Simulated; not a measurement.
A plane-wave DFT run (scalar-relativistic PAW potentials unless the input names others): input and command.

```yaml
crystal:
  lattice:
    - [4.0492667176, 0.0, 0.0]
    - [0.0, 4.0492667176, 0.0]
    - [0.0, 0.0, 3.9181361837]
  atoms:
    - { symbol: Ba, position: [0.5, 0.5, 0.5] }
    - { symbol: Ti, position: [0.0, 0.0, 0.0] }
    - { symbol: O, position: [0.5, 0.0, 0.0] }
    - { symbol: O, position: [0.0, 0.5, 0.0] }
    - { symbol: O, position: [0.0, 0.0, 0.5] }
basis:
  ecutwfc: 420
kpoints:
  mp_grid: { grid: [8, 7, 9] }
hamiltonian:
  xc: pbesol
scf:
  occupations: { method: gaussian, width: 0.02 }
  max_iter: 75
output:
  forces: true
  eigenvalues: true
  stress: true
```

```bash
dft run input.yaml --threads 1 --pin off --max-ram 2560MiB --backend cpu --events-out ev --progress --plain --runs-dir out
```

Abridged log:
```
Warning: crystal.symmetry: narrowed to the stabiliser of the k-point mesh — unitary ops 16 → 8; excluded 8 operations that carry a point of the 8×7×9 mesh (shift [0, 0, 0]) off the mesh (the run samples exactly the mesh kpoints.mp_grid names, as under crystal.symmetry.detect: false, and its converged state has the mesh's symmetry, not the crystal's; ε∞, the Born charges and the force constants of a linear response (`dielectric:` by the response, `phonons.method: dfpt`) are averaged over those of the crystal's operations that the state keeps within a tolerance, where `mesh_tensors`, `unaveraged ...
Basis set: ecut = 420 eV, 1261 PW (Γ), exchange–correlation on 60×60×54 points (8 copies of the dense FFT grid, shifted against one another)
Bands: 25, of which v1, the nominal top of the filled ones, is band 20 counted from 1 (19 counted from 0)
Symmetry: 8 space group operations
k-points: 100 of 504
SCF iter   1: F=—  HF=-10027.445658 eV  |F-HF|=—  |Δ(HF+E_count)|=         —  Δρ=1.70e-2  dr2=1.62e-1  ethr=1.77e-3  ⟨swp⟩=6.4  Hψ=12688  notcnv=0
SCF iter   2: F=—  HF=-10027.412879 eV  |F-HF|=—  |Δ(HF+E_count)|=   3.28e-2  Δρ=4.40e-3  dr2=1.50e-2  ethr=4.04e-4  ⟨swp⟩=2.4  Hψ=4589  notcnv=0  defer=100
SCF iter   3: F=—  HF=-10027.411165 eV  |F-HF|=—  |Δ(HF+E_count)|=   1.71e-3  Δρ=1.48e-3  dr2=1.70e-3  ethr=3.74e-5  ⟨swp⟩=2.0  Hψ=3746  notcnv=0  defer=100
SCF iter   4: F=—  HF=-10027.410948 eV  |F-HF|=—  |Δ(HF+E_count)|=   2.17e-4  Δρ=1.67e-4  dr2=1.61e-5  ethr=4.26e-6  ⟨swp⟩=2.0  Hψ=4504  notcnv=0  defer=100
SCF iter   5: F=—  HF=-10027.410981 eV  |F-HF|=—  |Δ(HF+E_count)|=   3.30e-5  Δρ=3.61e-5  dr2=7.87e-7  ethr=4.03e-8  ⟨swp⟩=2.0  Hψ=4319  notcnv=0  defer=100
SCF iter   6: F=-10027.410981 eV  HF=-10027.410981 eV  |F-HF|=1.35e-8  |Δ(HF+E_count)|=   1.15e-7  Δρ=1.23e-5  dr2=6.86e-8  ethr=2.50e-10  ⟨swp⟩=10.4  Hψ=13955  notcnv=0
SCF 1 converged in 6 iterations: F = -10027.410981 eV  dr2 = 6.86e-8
SCF converged after 6 iterations
Free energy (F): -10027.410981 eV
Harris-Foulkes:  -10027.410981 eV  (|F-HF|=1.35e-8)
Internal energy: -10027.410981 eV  (E = F + TS)
E sigma→0 (E₀):  -10027.410981 eV
Fermi energy:    10.992874 eV
--- Forces (eV/Å), atoms counted from 1 ---
  atom   1  Ba     0.00000000     0.00000000     0.00000000
  atom   2  Ti     0.00000000     0.00000000     0.00000000
  atom   3  O      0.00000000     0.00000000     0.00000000
  atom   4  O      0.00000000     0.00000000     0.00000000
  atom   5  O      0.00000000     0.00000000     0.00000000
--- Stress (GPa, compression-positive) ---
       -6.357591       0.000000       0.000000
        0.000000      -6.357787       0.000000
        0.000000       0.000000      -0.011262
  P = ⅓ Tr σ = -4.2422 GPa (-42.422 kbar)
```

One setting here is unusual or wrong in general: a mesh that breaks the symmetry (kpoints.mp_grid.grid: [8, 8, 8] → [8, 7, 9]). For this cell it did little harm to the result: the run converged in 6 SCF iterations with an energy at zero smearing 0.03 meV/atom above the reference's, pressure -4.24 GPa, largest force 0.000 eV/Å, gap on the mesh 1.73 eV. The program drops the symmetry operations that the mesh breaks, which leaves more k-points to solve, 100 here. A reference run on usual settings, whose relaxation ended at this geometry, converged, and the end of its own relaxation has pressure -4.24 GPa, largest force 0.000 eV/Å, gap on the mesh 1.69 eV (its cell was held, or driven to that pressure on purpose).

Time: 4.5 s on 1 thread of Intel(R) Xeon(R) 6975P-C (Granite Rapids), with other jobs on the host, peak memory 0.48 GiB.